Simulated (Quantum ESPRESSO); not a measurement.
Crystal: Ti3InC.

```xyz
5
Lattice="4.2356 0.0000 0.0000 0.0000 4.2356 0.0000 0.0000 0.0000 4.2356" Properties=species:S:1:pos:R:3 pbc="T T T"
In    0.0000    0.0000    0.0000
Ti    0.0000    2.1178    2.1178
Ti    2.1178    0.0000    2.1178
Ti    2.1178    2.1178    0.0000
C     2.1178    2.1178    2.1178
```

The cell comes from a database or a generator and needn't be the stable form of this composition.

* Program: Quantum ESPRESSO 7.5
* Task: single point
* Functional: PBE
* Potentials or basis: SSSP 1.3 efficiency PBE
* Cutoff: 748 eV
* Density cutoff: 5987 eV
* k mesh: 6 × 6 × 6
* Occupations: fermi-dirac, width 0.05 eV
* Spin: no spin polarisation

On this cell: pressure 1.1 GPa; largest force zero by symmetry; band gap on the k mesh none (metal or under the smearing width).

The same run follows on a disturbed copy (atoms moved at random, drawn with an rms of 0.05 Å):

```
In Ti C
1.0
     4.23556    0.00000    0.00000
     0.00000    4.23556    0.00000
     0.00000    0.00000    4.23556
In Ti C
1 3 1
Cartesian
  -0.0097 -0.0262 0.0588
  -0.0360 2.1624 2.0725
  2.1374 0.0002 2.1244
  2.1116 2.1009 -0.0249
  2.1049 2.1474 2.1572
```

What changes?

The energy (extrapolated to zero smearing) moves by +18.1 meV/atom; pressure 1.6 GPa; largest force 0.988 eV/Å; band gap on the k mesh none (metal or under the smearing width).

Forces on the atoms (eV/Å):
```
In   0.092  0.326 -0.488
Ti   0.566 -0.543  0.523
Ti  -0.332  0.474 -0.112
Ti  -0.019  0.208  0.895
C   -0.306 -0.464 -0.817
```

Stress tensor (GPa, compression positive):
```
 1.29  0.02 -0.14
 0.02  1.64 -0.39
-0.14 -0.39  1.95
```

Run times: of two timed runs behind this (PBE single point; inputs of 5 atoms), the shorter took 71 s of wall time and the longer 5.4 min, on one thread of Arm Neoverse V2. Launch command: `OMP_NUM_THREADS=1 pw.x -in pw.in > pw.out`. The hosts were shared with other jobs, which can slow a run.
